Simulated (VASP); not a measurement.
# CuO (Tenorite) (C2/c) in VASP: settings compared, part 2 of 2

VASP 6.6.1.

### 3 Band structure, PBE

File POSCAR:

```
CuO
1.0
    2.3418500000     -1.7113000000      0.0000000000
    2.3418500000      1.7113000000      0.0000000000
   -0.8500274268      0.0000000000      5.0578693947
Cu O
2 2
Direct
    0.5000000000      0.0000000000      0.5000000000
    0.0000000000      0.5000000000      0.0000000000
    0.4184000000      0.5816000000      0.7500000000
    0.5816000000      0.4184000000      0.2500000000
```

File INCAR.step1:

```
SYSTEM = CuO
PREC = Accurate
ENCUT = 520
EDIFF = 1E-6
ISMEAR = -1
SIGMA = 0.05
LREAL = .False.
LASPH = .True.
NELM = 100
ALGO = Normal
ISIF = 2
LWAVE = .False.
LCHARG = .True.
LMAXMIX = 4
GGA = PE
NBANDS = 25
```

File KPOINTS.step1:

```
regular mesh
0
Gamma
  10 10 5
  0 0 0
```

File INCAR.step2:

```
SYSTEM = CuO
PREC = Accurate
ENCUT = 520
EDIFF = 1E-6
ISMEAR = 0
SIGMA = 0.05
LREAL = .False.
LASPH = .True.
NELM = 100
ALGO = Normal
ISIF = 2
LWAVE = .False.
LCHARG = .False.
LMAXMIX = 4
GGA = PE
NBANDS = 25
ICHARG = 11
```

File KPOINTS.step2:

```
path GYFLI,I1ZF1,YX1,XGN,MG
15
line-mode
reciprocal
 0.0000000000  0.0000000000  0.0000000000  G
-0.5000000000 -0.5000000000  0.0000000000  Y

-0.5000000000 -0.5000000000  0.0000000000  Y
-0.5247847702 -0.5247847702  0.3275098836  F

-0.5247847702 -0.5247847702  0.3275098836  F
-0.5000000000 -0.5000000000  0.5000000000  L

-0.5000000000 -0.5000000000  0.5000000000  L
-0.6335075857 -0.3664924143  0.5000000000  I

-0.3664924143  0.3664924143  0.5000000000  I1
 0.0000000000  0.0000000000  0.5000000000  Z

 0.0000000000  0.0000000000  0.5000000000  Z
-0.4752152298 -0.4752152298  0.6724901164  F1

-0.5000000000 -0.5000000000  0.0000000000  Y
-0.6127316330 -0.3872683670  0.0000000000  X1

-0.3872683670  0.3872683670  0.0000000000  X
 0.0000000000  0.0000000000  0.0000000000  G

 0.0000000000  0.0000000000  0.0000000000  G
-0.5000000000  0.0000000000  0.0000000000  N

-0.5000000000  0.0000000000  0.5000000000  M
 0.0000000000  0.0000000000  0.0000000000  G
```

Potentials or basis: VASP PAW PBE potentials, release 64 (Cu, O).

Started as:

```console
$ cat potpaw_PBE.64/Cu/POTCAR potpaw_PBE.64/O/POTCAR > POTCAR
$ cp INCAR.step1 INCAR
$ cp KPOINTS.step1 KPOINTS
$ mpirun -np 1 vasp_std > vasp.out
$ cp INCAR.step2 INCAR
$ cp KPOINTS.step2 KPOINTS
$ mpirun -np 1 vasp_std > vasp.out
```

OUTCAR:

```text
SYSTEM = CuO
   PREC = Accurate
   ENCUT = 520
   EDIFF = 1E-6
   ISMEAR = 0
   LREAL = .False.
   LASPH = .True.
   NELM = 100
   ISIF = 2
   GGA = PE
   ICHARG = 11

 ion  position               nearest neighbor table
   1  0.500  0.000  0.500-   3 1.95   4 1.95   4 1.96   3 1.96
   2  0.000  0.500  0.000-   4 1.95   3 1.95   4 1.96   3 1.96
   3  0.418  0.582  0.750-   2 1.95   1 1.95   2 1.96   1 1.96
   4  0.582  0.418  0.250-   1 1.95   2 1.95   2 1.96   1 1.96

  LATTYP: Found a base centered monoclinic cell.
 ALAT       =     4.6837000000
 B/A-ratio  =     0.7307470589
 C/A-ratio  =     1.0950317057
 COS(beta)  =    -0.1657361228

  Lattice vectors:

 A1 = (   2.3418500000,  -1.7113000000,   0.0000000000)
 A2 = (   2.3418500000,   1.7113000000,   0.0000000000)
 A3 = (  -0.8500274268,   0.0000000000,   5.0578693947)

Analysis of symmetry for initial positions (statically):
=====================================================================
 Subroutine PRICEL returns:
 Original cell was already a primitive cell.

 Routine SETGRP: Setting up the symmetry group for a
 base centered monoclinic supercell.

[... 167 lines left out ...]
 E-fermi :   5.6338     XC(G=0): -11.9151

 val. band max:        5.6335290619   @ k =  -0.0679  -0.0679   0.5246
 cond. band min:       5.6352104119   @ k =  -0.2857   0.0000   0.0000
 fundamental gap:      0.0016813500
 Fermi energy:         5.6338239181

 k-point     1 :       0.0000    0.0000    0.0000
  band No.  band energies     occupation
      1     -14.2137      2.00000
      2     -12.8873      2.00000
      3      -2.4332      2.00000
      4       0.1586      2.00000
      5       0.5547      2.00000
      6       2.4026      2.00000
[... 661 lines left out ...]
     24      18.3612      0.00000
     25      20.1003      0.00000

 [... further k-points ...]

------------------------ aborting loop because EDIFF is reached ----------------------------------------

  FORCE on cell =-STRESS in cart. coord.  units (eV):
  Direction    XX          YY          ZZ          XY          YZ          ZX
  --------------------------------------------------------------------------------------
  -------------------------------------------------------------------------------------
  Total        8.0017309      6.6473649      4.4341153      0.0000000      0.0000000      0.6886533
  in kB      316.2362796    262.7104033    175.2405997      0.0000000      0.0000000     27.2162576
  external PRESSURE =     251.3957609 kB  Pullay stress =       0.0000000 kB

 VOLUME and BASIS-vectors are now :
 -----------------------------------------------------------------------------
  energy-cutoff  :      520.00
  volume of cell :       40.54
      direct lattice vectors                 reciprocal lattice vectors
     2.341850000 -1.711300000  0.000000000     0.213506416 -0.292175539  0.035881968
     2.341850000  1.711300000  0.000000000     0.213506416  0.292175539  0.035881968
    -0.850027427  0.000000000  5.057869395     0.000000000  0.000000000  0.197711709

 POSITION                                       TOTAL-FORCE (eV/Angst)
 -----------------------------------------------------------------------------------
      0.74591     -0.85565      2.52893        -0.000000      0.000000      0.000000
      1.17092      0.85565      0.00000        -0.000000     -0.000000      0.000000
      1.70433      0.27928      3.79340        -0.000000     -0.512739      0.000000
      2.12934     -0.27928      1.26447         0.000000      0.512739     -0.000000
 -----------------------------------------------------------------------------------
    total drift:                                0.000000     -0.000000     -0.000000

  FREE ENERGIE OF THE ION-ELECTRON SYSTEM (eV)
  ---------------------------------------------------
  free  energy   TOTEN  =       -19.1877293872 eV

  energy  without entropy=      -19.1849179780  energy(sigma->0) =      -19.18632368
```

OSZICAR.step1:

```text
N       E                     dE             d eps       ncg     rms          rms(c)
DAV:   1     0.295671562968E+03    0.29567E+03   -0.16337E+04  7466   0.216E+03
DAV:   2     0.105635621963E+02   -0.28511E+03   -0.26255E+03  7252   0.397E+02
DAV:   3    -0.244621265188E+02   -0.35026E+02   -0.33142E+02  8647   0.154E+02
DAV:   4    -0.256311222134E+02   -0.11690E+01   -0.11629E+01  8630   0.303E+01
DAV:   5    -0.256543273055E+02   -0.23205E-01   -0.23196E-01  9182   0.378E+00    0.174E+01
DAV:   6    -0.229113295318E+02    0.27430E+01   -0.35029E+01 10085   0.149E+02    0.132E+01
DAV:   7    -0.194600508663E+02    0.34513E+01   -0.97509E+00  8537   0.114E+02    0.259E+00
DAV:   8    -0.195697705061E+02   -0.10972E+00   -0.15131E+00  7415   0.833E+00    0.163E+00
DAV:   9    -0.195372673019E+02    0.32503E-01   -0.59044E-02 12359   0.669E+00    0.566E-01
DAV:  10    -0.195318990142E+02    0.53683E-02   -0.13343E-02 10736   0.220E+00    0.331E-01
DAV:  11    -0.195312561872E+02    0.64283E-03   -0.66377E-03 10715   0.800E-01    0.489E-02
DAV:  12    -0.195312860227E+02   -0.29836E-04   -0.30793E-04  9222   0.187E-01    0.294E-02
DAV:  13    -0.195313273648E+02   -0.41342E-04   -0.51455E-05 10842   0.109E-01    0.121E-02
DAV:  14    -0.195313250092E+02    0.23556E-05   -0.19038E-06  7117   0.500E-02    0.593E-03
DAV:  15    -0.195313248478E+02    0.16146E-06   -0.25058E-06  6301   0.168E-02
   1 F= -.19531325E+02 E0= -.19521672E+02  d E =-.193050E-01
```

Wall time 2.6 min (1 thread of Intel Xeon Platinum 8259CL at 2.50GHz (Skylake/Cascade Lake), shared host); peak memory 0.25 GiB.

Results:

```
Band gap along the path : none (metal or under the smearing width)
```

Levels at the corners of the path, in eV from the Fermi level:
```
point  band 15  band 16  band 17  band 18  band 19  band 20
    Γ    -2.17    -1.67     0.21     0.94     1.73     6.05
    Y    -1.67    -1.23    -0.66     1.07     3.36     7.12
    Y    -1.67    -1.23    -0.66     1.07     3.36     7.12
    F    -1.34    -1.34    -0.67     0.18     4.26     6.17
    F    -1.34    -1.34    -0.67     0.18     4.26     6.17
    L    -1.32    -1.32    -0.42    -0.42     5.23     5.23
    L    -1.32    -1.32    -0.42    -0.42     5.23     5.23
    I    -1.50    -1.50    -0.29    -0.29     5.87     5.87
   I1    -1.50    -1.50    -0.29    -0.29     5.87     5.87
    Z    -1.52    -1.52     0.24     0.24     3.95     3.95
    Z    -1.52    -1.52     0.24     0.24     3.95     3.95
   F1    -1.34    -1.34    -0.67     0.18     4.26     6.17
    Y    -1.67    -1.23    -0.66     1.07     3.36     7.12
   X1    -1.40    -1.33    -1.32     0.89     4.88     7.22
    X    -1.40    -1.33    -1.32     0.89     4.88     7.22
    Γ    -2.17    -1.67     0.21     0.94     1.73     6.05
    Γ    -2.17    -1.67     0.21     0.94     1.73     6.05
    N    -1.51    -1.42     0.01     0.26     4.88     6.33
    M    -1.74    -1.61    -0.09     0.74     5.13     6.56
    Γ    -2.17    -1.67     0.21     0.94     1.73     6.05
```

Caveat: the log is that of the step along the path at fixed density, whose energy, stress, charges and moments have no meaning; the run has no spin polarisation; semilocal functionals often make such compounds metallic where correlation or magnetic order opens a gap, which also shifts bond lengths.

### 4 Band structure, LDA

POSCAR is that of step 3.

File INCAR.step1:

```
SYSTEM = CuO
PREC = Accurate
ENCUT = 520
EDIFF = 1E-7
ISMEAR = -1
SIGMA = 0.05
LREAL = .False.
LASPH = .True.
NELM = 80
ALGO = Fast
ISIF = 2
LWAVE = .False.
LCHARG = .True.
LMAXMIX = 4
GGA = CA
NBANDS = 25
```

KPOINTS.step1 is that of step 3.

File INCAR.step2:

```
SYSTEM = CuO
PREC = Accurate
ENCUT = 520
EDIFF = 1E-7
ISMEAR = 0
SIGMA = 0.05
LREAL = .False.
LASPH = .True.
NELM = 80
ALGO = Fast
ISIF = 2
LWAVE = .False.
LCHARG = .False.
LMAXMIX = 4
GGA = CA
NBANDS = 25
ICHARG = 11
```

Changes to KPOINTS.step2 since step 3:

```diff
@@ -1,3 +1,3 @@
 path GYFLI,I1ZF1,YX1,XGN,MG
-15
+10
 line-mode
```

Potentials or basis: VASP PAW LDA potentials, release 64 (Cu, O).

Started as:

```console
$ cat potpaw_LDA.64/Cu/POTCAR potpaw_LDA.64/O/POTCAR > POTCAR
$ cp INCAR.step1 INCAR
$ cp KPOINTS.step1 KPOINTS
$ mpirun -np 1 vasp_std > vasp.out
$ cp INCAR.step2 INCAR
$ cp KPOINTS.step2 KPOINTS
$ mpirun -np 1 vasp_std > vasp.out
```

It took 2.7 min on 1 thread of Intel Xeon Platinum 8259CL at 2.50GHz (Skylake/Cascade Lake), shared host; peak memory 0.23 GiB.

The run converged. Its results:

```
Band gap along the path : none (metal or under the smearing width)
```

Levels at the corners of the path, in eV from the Fermi level:
```tsv
point	band 13	band 14	band 15	band 16	band 17	band 18	band 19	band 20	band 21	band 22
Γ	-2.40	-2.22	-2.16	-1.64	0.23	0.95	1.75	5.98	8.10	13.21
Y	-2.14	-2.13	-1.69	-1.21	-0.64	1.07	3.27	6.99	8.43	9.94
Y	-2.14	-2.13	-1.69	-1.21	-0.64	1.07	3.27	6.99	8.43	9.94
F	-1.88	-1.84	-1.34	-1.32	-0.66	0.18	4.17	6.08	8.60	9.43
F	-1.88	-1.84	-1.34	-1.32	-0.66	0.18	4.17	6.08	8.60	9.43
L	-1.64	-1.64	-1.29	-1.29	-0.43	-0.43	5.14	5.14	8.92	8.92
L	-1.64	-1.64	-1.29	-1.29	-0.43	-0.43	5.14	5.14	8.92	8.92
I	-1.79	-1.79	-1.48	-1.48	-0.30	-0.30	5.78	5.78	9.01	9.01
I1	-1.79	-1.79	-1.48	-1.48	-0.30	-0.30	5.78	5.78	9.01	9.01
Z	-2.21	-2.21	-1.49	-1.49	0.24	0.24	3.94	3.94	11.58	11.58
Z	-2.21	-2.21	-1.49	-1.49	0.24	0.24	3.94	3.94	11.58	11.58
F1	-1.88	-1.84	-1.34	-1.32	-0.66	0.18	4.17	6.08	8.60	9.43
Y	-2.14	-2.13	-1.69	-1.21	-0.64	1.07	3.27	6.99	8.43	9.94
X1	-2.08	-1.99	-1.39	-1.34	-1.30	0.89	4.81	7.11	7.58	9.79
X	-2.08	-1.99	-1.39	-1.34	-1.30	0.89	4.81	7.11	7.58	9.79
Γ	-2.40	-2.22	-2.16	-1.64	0.23	0.95	1.75	5.98	8.10	13.21
Γ	-2.40	-2.22	-2.16	-1.64	0.23	0.95	1.75	5.98	8.10	13.21
N	-2.03	-1.59	-1.48	-1.41	0.00	0.25	4.77	6.26	6.91	11.01
M	-2.19	-2.14	-1.74	-1.59	-0.08	0.75	5.06	6.48	7.97	8.52
Γ	-2.40	-2.22	-2.16	-1.64	0.23	0.95	1.75	5.98	8.10	13.21
```

Caveat: the log is that of the step along the path at fixed density, whose energy, stress, charges and moments have no meaning; the run has no spin polarisation; semilocal functionals often make such compounds metallic where correlation or magnetic order opens a gap, which also shifts bond lengths.

### 5 For comparison

An earlier run on the cell as given: functional PBE; potentials or basis VASP PAW PBE potentials, release 64 (Cu, O); cutoff 520 eV; k mesh 10 × 10 × 5; occupations fermi-dirac, width 0.05 eV; no spin polarisation.

- Pressure: 6.4 GPa
- Largest force: 0.219 eV/Å
- Band gap on the k mesh: none (metal or under the smearing width)
